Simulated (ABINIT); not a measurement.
CsI:

```xyz
2
Lattice="4.5667 0.0000 0.0000 0.0000 4.5667 0.0000 0.0000 0.0000 4.5667" Properties=species:S:1:pos:R:3 pbc="T T T"
Cs    0.0000    0.0000    0.0000
I     2.2833    2.2833    2.2833
```

Base run:

- Program: ABINIT 10.8.3 (patched build)
- Functional: PBEsol
- Potentials or basis: JTH PAW PBE v2.0
- Cutoff: 544 eV
- k mesh: 5 × 5 × 5
- Occupations: fermi-dirac, width 0.05 eV
- Spin: no spin polarisation

Its results: band gap on the k mesh 3.75 eV, indirect (least direct gap 3.79 eV); pressure -0.5 GPa.

Problem. After a change of settings the same cell gave: band gap on the k mesh 4.64 eV, indirect (least direct gap 4.69 eV); pressure 0.3 GPa. Which change was it?
A. functional from PBEsol to r2SCAN; cutoff from 544 eV to 653 eV; fine-grid cutoff from 1088.46 eV to 1251.72 eV
B. functional from PBEsol to RPBE; k mesh from 5 × 5 × 5 to 6 × 6 × 6
C. k mesh from 5 × 5 × 5 to 6 × 6 × 6
D. potentials or basis from JTH PAW PBE v2.0 to PseudoDojo NC SR PBEsol v0.4.1 standard; cutoff from 544 eV to 952 eV; k mesh from 5 × 5 × 5 to 6 × 6 × 6

Solution. A.

Caveats: the PAW data sets were made with another functional, which shifts forces and pressure a little; spin-orbit coupling is left out, which moves the levels of the heavy elements; an odd mesh through Γ misses points on the zone boundary, where band edges often lie.

Runs at the PBE level aren't shown here.

Run times: 8 timed runs behind this (inputs of 2 atoms) took 8.5 s to 2.8 min of wall time each (median 26 s), on one thread of Arm Neoverse V1 or Intel Xeon 6975P-C (Granite Rapids). Among them: PBEsol single point, 9.2 s; RPBE band structure, 28 s; r2SCAN single point, 32 s; PBEsol band structure (2 runs), 24 s to 2.8 min each. The times give a sense of scale, and aren't a controlled comparison. The hosts were shared, so the times are rough.
